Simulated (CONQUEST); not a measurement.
Runs of CONQUEST 1.3 on SiRu. Symmetry: Pm-3m, No. 221, cubic system. Conventional cell: a = 2.916 Å, b = 2.916 Å, c = 2.916 Å, α = 90.00°, β = 90.00°, γ = 90.00°. Around Ru (site symmetry m-3m) lie 8 Si at 2.53 Å. Si (site symmetry m-3m) has 8 Ru at 2.53 Å as nearest neighbours. The cell comes from a database or a generator and needn't be the stable form of this composition.

```tsv
task	level	potentials or basis	spin	cell	k mesh	smearing	other keys	gap on the mesh (eV)	pressure (GPa)	moment (μB)	largest force (eV/Å)
single point	BP86	PseudoDojo NC PBE, SZP, grid cutoff 120 Ha	off	volume scaled by 0.92	8 × 8 × 8	fermi-dirac 0.1 eV	-	none	(a)	-	-
single point	revPBE	PseudoDojo NC PBE, DZP, grid cutoff 120 Ha	collinear, random start	atoms moved at random, drawn with an rms of 0.1 Å	7 × 7 × 7	fermi-dirac 0.027 eV	SC.AbsResidual = T; SC.LateStageReset = 10; SC.KerkerPreCondition = T	none	14.4	0.00	0.45
single point	PBE	PseudoDojo NC PBE, DZP, grid cutoff 120 Ha	off	as given	9 × 9 × 9	fermi-dirac 0.05 eV	-	none	11.9	-	-
single point	PW91	PseudoDojo NC LDA, DZP, grid cutoff 120 Ha	off	atoms moved at random, drawn with an rms of 0.1 Å	8 × 8 × 8	methfessel-paxton of order 1 0.2 eV	-	none	10.9	-	1.04
single point	OLYP	PseudoDojo NC PBE, SZP, multi-site functions of range 10 bohr, grid cutoff 80 Ha	collinear, ferromagnetic start	as given	8 × 8 × 8	fermi-dirac 0.05 eV	-	none	9.0	0.00	-
single point	PBEsol	PseudoDojo NC PBEsol, SZ, grid cutoff 80 Ha	collinear, ferromagnetic start	as given	6 × 6 × 6	methfessel-paxton of order 1 0.05 eV	-	none	38.7	0.00	-
single point	PBE	PseudoDojo NC PBE, DZP, grid cutoff 120 Ha	off	atoms moved at random, drawn with an rms of 0.05 Å	9 × 9 × 9	fermi-dirac 0.05 eV	-	none	12.2	-	0.50
```

Estimate the missing entries.

(a) 48.9.

Caveats: the basis of atomic orbitals isn't converged, which shifts pressures, moduli and gaps; the potentials were made for another functional, which shifts forces and pressure (some runs); the atomic basis is small (some runs); multi-site functions contract the basis, which raises the energy a little and makes forces and stress less exact (some runs); the pressure on the cell as given is tens of GPa (some runs).

A k mesh can miss the band edges, and the runs leave out spin-orbit coupling on Ru.

A gap of «none» marks a metal or a gap under the smearing width.

Wall times: PBEsol single point, 19 s; BP86 single point, 38 s; PW91 single point, 65 s; PBE single point (2 runs), 2.4 to 2.5 min each; revPBE single point, 2.6 min; OLYP single point, 4.2 min. They ran on one thread of various Intel Xeon processors. Launch command: `Conquest`. The times give a sense of scale, and aren't a controlled comparison. The hosts were shared with other jobs, which can slow a run.
